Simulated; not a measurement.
# CO: competing structures

Theory: DFT PBE, scalar-relativistic, plane waves, PAW. Settings: cutoff 420 eV, Γ-centred meshes no coarser than 0.19 Å⁻¹ for metals and 0.3 Å⁻¹ for insulators (2π included), Gaussian smearing.

Temperature and zero-point effects are left out. The comparison covers the computed candidates alone. For metals, differences of a few meV/atom aren't resolved. Weakly bound directions are ill-defined at this level, which has no dispersion term (CO P2_13, CO Cmcm, CO P6_3mc, CO P4/nmm). No run is spin-polarised.

```
#                            started from       space group  atoms  V (Å³/atom)  ΔE (meV/atom)  gap on mesh (eV)
1                           database cell   P2_13 (No. 198)      8         28.3              0              6.30
2  sites of a reported ZrSi cell, changed     Cmcm (No. 63)      4         33.6              5              5.85
3                  wurtzite type, changed  P6_3mc (No. 186)      4         33.6              8              6.33
4                           litharge type  P4/nmm (No. 129)      4          9.2           2303              0.00
5                          rock salt type   Fm-3m (No. 225)      2          7.9           2772              0.10
6  sites of a reported LiPd cell, changed   P-6m2 (No. 187)      2          8.0           2988              0.00
7                   caesium chloride type   Pm-3m (No. 221)      2          7.8           3438              0.00
```

The first two are tied within the noise. The first: Space group P2_13 (No. 198), cubic, a = 6.098 Å. C has 1 O at 1.13 Å; O is coordinated by 1 C at 1.13 Å. Its energy against the elements is -0.365 eV/atom. Energies over the elements count from the lowest elemental structures computed at the same level (O₂ as a molecule), with no empirical corrections.

```cif
data_structure
_symmetry_space_group_name_H-M 'P2_13'
_symmetry_Int_Tables_number 198
_cell_length_a 6.0978
_cell_length_b 6.0978
_cell_length_c 6.0978
_cell_angle_alpha 90.000
_cell_angle_beta 90.000
_cell_angle_gamma 90.000
_cell_volume 226.74
loop_
_atom_site_label
_atom_site_type_symbol
_atom_site_symmetry_multiplicity
_atom_site_Wyckoff_symbol
_atom_site_fract_x
_atom_site_fract_y
_atom_site_fract_z
_atom_site_occupancy
C1 C 4 a 0.96615 0.96615 0.96615 1
O1 O 4 a 0.07361 0.07361 0.07361 1
```

The second: Space group Cmcm (No. 63), orthorhombic, a = 4.153 Å, b = 11.577 Å, c = 5.599 Å. C is coordinated by 1 O at 1.14 Å; O has 1 C at 1.14 Å.

Time and hardware: 11 of the runs behind this (inputs of 2 to 8 atoms) took 2.5 to 87 s of wall time each (median 19 s), on one thread of Arm Neoverse V1 (where recorded). Among them: PBE cell relaxation (8 runs, 2 to 8 atoms), 5.9 to 78 s each; PBE relaxation (2 atoms), 87 s. This isn't a like-for-like benchmark. Some hosts were shared, and the program was a development build.
